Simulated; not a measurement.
TiO:

```
Ti O
1.0
     3.03100    0.00000    0.00000
    -1.51550    2.62492    0.00000
     0.00000    0.00000    3.23770
Ti O
1 1
Direct
  0.66667 0.33333 0.00000
  0.00000 0.00000 0.50000
```

* Program: an electronic-structure code
* Task: relaxation of cell and atoms
* Functional: PBEsol
* Potentials or basis: built-in PAW
* Cutoff: 420 eV (not typed: the program's choice for these potentials)
* k mesh: 10 × 10 × 8
* Occupations: fermi-dirac, width 0.05 eV
* Spin: no spin polarisation

At the start: volume 12.88 Å³/atom.

Q: Where does the relaxation end?

A: It ends after 10 steps and the volume is 9.41 Å³/atom (-26.9 %); space group P-6m2 (No. 187, to 0.05 Å).

The path:
| step | energy change (eV) | largest force (eV/Å) | volume (Å³) |
| --- | --- | --- | --- |
| 1 | 0.0000 | 0.0000 | 25.76 |
| 2 | -0.6780 | 0.0000 | 23.04 |
| 3 | -1.1265 | 0.0000 | 20.60 |
| 4 | -1.2486 | 0.0000 | 18.52 |
| 5 | -1.2534 | 0.0000 | 18.93 |
| 6 | -1.2538 | 0.0000 | 18.89 |
| 7 | -1.2539 | 0.0000 | 18.87 |
| 8 | -1.2469 | 0.0000 | 18.87 |
| 9 | -1.2472 | 0.0000 | 18.82 |
| 10 | -1.2470 | 0.0000 | 18.82 |

Final structure:
```yaml
crystal:
  lattice:
    - [2.78921, 0.00000, 0.00000]
    - [-1.39460, 2.41553, 0.00000]
    - [0.00000, 0.00000, 2.79328]
  atoms:
    - { symbol: Ti, position: [0.66667, 0.33333, 0.00000] }
    - { symbol: O, position: [0.00000, 0.00000, 0.50000] }
```

Caveat: the volume moved by over 15 %; the plane-wave basis is chosen anew once the cell has moved, so the energies of steps on either side of that aren't comparable; the pressure holds a Pulay correction of +0.7 GPa for the finite cutoff; the volume moved by -27 % from the deposited cell, more than functionals usually miss; the PAW data sets come from PBE, with cores solved anew for the run's functional, which leaves a small shift of forces and pressure.

Run time: a run of the PBEsol cell relaxation behind this (2 atoms in its input) took 6.6 s (wall time) on 2 threads of Intel Xeon 6975P-C (Granite Rapids), with a peak memory of 0.38 GiB. The command was `dft run input.yaml --threads 2 --pin off --max-ram 5632MiB --backend cpu --events-out ev --progress --plain --runs-dir out`. The host was shared, and the program was a development build.
